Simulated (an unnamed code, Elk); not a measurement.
## LiF: computed DOS

```yaml
crystal:
  lattice:
    - [0.00000, 2.01400, 2.01400]
    - [2.01400, 0.00000, 2.01400]
    - [2.01400, 2.01400, 0.00000]
  atoms:
    - { symbol: Li, position: [0.00000, 0.00000, 0.00000] }
    - { symbol: F, position: [0.50000, 0.50000, 0.50000] }
```

Conventional cell: a = 4.028 Å, b = 4.028 Å, c = 4.028 Å, α = 90.00°, β = 90.00°, γ = 90.00°. Li (atom 1) is surrounded by 6 F at 2.01 Å. F (atom 2) is surrounded by 6 Li at 2.01 Å.

The cell is COD entry 1010990, as deposited and not checked against the literature; nothing was relaxed.

Method: DFT, PBE, all-electron APW+lo, Dirac cores, scalar-relativistic bands in Elk 11.2.3 with local patches.

Settings: a Γ-centred 10×10×10 k mesh, Fermi–Dirac smearing of 0.0136 eV, R·Kmax = 8 on the mean sphere radius, lmax = 10, no spin polarisation; the unnamed code's LAPW agrees with Elk's plain run of this crystal within 0.15 eV in the gap (where the two part, Elk's levels and gaps are left out).

States per eV and cell, averaged over 0.4 eV, from -3.3 to 0.3 eV, with energies (bin centres) from the valence-band top; empty bins are left out. The partial columns, the largest 3 alone, are parts inside the muffin-tin spheres by angular momentum, or the part between the spheres (interstitial), summed over atoms of an element.

```json
{"E (eV)": "-3.2", "total": "0.01", "F p": "0.01", "interstitial": "0.00", "Li p": "0.00"}
{"E (eV)": "-2.8", "total": "0.28", "F p": "0.20", "interstitial": "0.07", "Li p": "0.01"}
{"E (eV)": "-2.5", "total": "1.69", "F p": "1.25", "interstitial": "0.39", "Li p": "0.03"}
{"E (eV)": "-2.1", "total": "1.95", "F p": "1.46", "interstitial": "0.42", "Li p": "0.03"}
{"E (eV)": "-1.7", "total": "1.41", "F p": "1.10", "interstitial": "0.27", "Li p": "0.02"}
{"E (eV)": "-1.3", "total": "1.72", "F p": "1.39", "interstitial": "0.28", "Li p": "0.03"}
{"E (eV)": "-0.9", "total": "2.53", "F p": "2.14", "interstitial": "0.34", "Li p": "0.03"}
{"E (eV)": "-0.5", "total": "3.65", "F p": "3.19", "interstitial": "0.41", "Li p": "0.03"}
{"E (eV)": "-0.1", "total": "2.14", "F p": "1.91", "interstitial": "0.21", "Li p": "0.01"}
{"E (eV)": "0.2", "total": "0.17", "F p": "0.16", "interstitial": "0.02", "Li p": "0.00"}
```

Problem. Which of the resolved shells contributes most in the top eV of the valence band?

Solution. F p, with 87 % of all states there; Li p follows with 1 %.

Wall times with 2 atoms in the input: unnamed code, 3.6 s on one thread (processor not recorded). Time covers all that its run computed. The unnamed code was a development build.
